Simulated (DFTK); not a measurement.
**CoO under changes of volume**

One of the cells (9.684 Å³/atom); the others are scaled copies at fixed shape and fractional positions:

```
Co O
1.0
     0.00000    2.13150    2.13150
     2.13150    0.00000    2.13150
     2.13150    2.13150    0.00000
Co O
1 1
Direct
  0.00000 0.00000 0.00000
  0.50000 0.50000 0.50000
```

* Program: DFTK 0.8.2
* Functional: LDA-PZ
* Potentials or basis: dojo.nc.sr.lda.v0_4_1.standard.upf (LDA)
* Cutoff: 1306 eV
* k mesh: 7 × 7 × 7
* Occupations: fermi-dirac, width 0.05 eV
* Spin: collinear spin, ferromagnetic start
* Starting moments: [2.0, 0.0] μB

```csv
volume (Å³/atom),energy over the lowest point (meV/atom),pressure (GPa),moment (μB per cell)
9.103,0.00,-12.6,2.56
9.297,17.79,-16.3,2.57
9.490,39.90,-19.3,2.61
9.684,65.22,-21.5,2.69
9.878,?,?,?
10.071,120.64,-24.7,2.91
10.265,151.14,-26.5,2.96
```

Question: What does the run at 9.878 Å³/atom give?

Answer: Energy over the lowest point 92.26 meV/atom; pressure -23.1 GPa; moment 2.81 μB per cell.

Worked out: A Birch-Murnaghan fit of order 3 (a polynomial in V^(-2/3)) to the other rows has no minimum within the range. It gives 92.17 meV/atom at 9.878 Å³/atom, against the run's 92.26, and -dE/dV = -23.3 GPa, against -23.1. A parabola through the other rows of the moment, of slope 0.462 μB per Å³/atom there, gives 2.77 μB, against the run's 2.81.

Energies are extrapolated to zero smearing.

Caveats: some runs use coarse meshes; the minimum lies near or beyond the end of the volumes run; a cell with one magnetic atom can't hold antiferromagnetic order, which such compounds often take.

Cost: 7 timed runs behind this (LDA-PZ single point; inputs of 2 atoms) needed 77 s to 1.9 min of wall time each (median 91 s), on one thread of AMD EPYC 7R43 (Zen 3). Launch command: `julia --threads=1 run.jl`. The hosts were shared with other jobs, which can slow a run.
